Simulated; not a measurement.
**SnS₂: ³³S nuclear quadrupole resonance**

Cell: a Materials Project structure (computed, not necessarily an observed phase), atoms as given.

Space group Fd-3m:1 (No. 227); a = 10.4316 Å.

| site | Wyckoff | site symmetry | x | y | z |
| --- | --- | --- | --- | --- | --- |
| Sn | 16c | .-3m | 0.6250 | 0.3750 | 0.8750 |
| S | 32e | .3m | 0.3780 | 0.6220 | 0.1220 |

One atom of each set is listed; the run and its k-mesh use a cell of 12 atoms with edges of 7.38, 7.38, 7.38 Å.

The numbers come from a DFT calculation (PBE, plane waves and PAW, scalar-relativistic, 420 eV cutoff, Γ-centred 5×5×5 k-points, Fermi–Dirac smearing 0.02 eV).

³³S: I = 3/2, Q = -69.40 mb (year-2017 value). Static lattice, zero field.

(1) Predict the zero-field ³³S lines of each site.

Answers

(1) For I = 3/2 there is one line, ν = (|C_Q|/2)(1 + η²/3)^½.

```json
{"site": "S", "atoms": "8", "V_zz (10²¹ V/m²)": "-6.01", "C_Q (MHz)": "10.1", "η": "0.00", "line frequencies (MHz)": "5.05"}
```

An axis of threefold or higher order runs through S, so V_zz lies along it and η is zero.

Without spin–orbit coupling (the program notes it for Sn) the gradients can shift by some per cent, and by up to a factor of two, as the program warns.

The run behind this (12 atoms in its input) took 17 s (wall time) on one thread of Arm Neoverse V2. The command was `dft run input.yaml --threads 1 --pin off --max-ram 2560MiB --backend cpu --events-out ev --progress --plain --runs-dir out`. The host was shared with other jobs. The program was a development build.
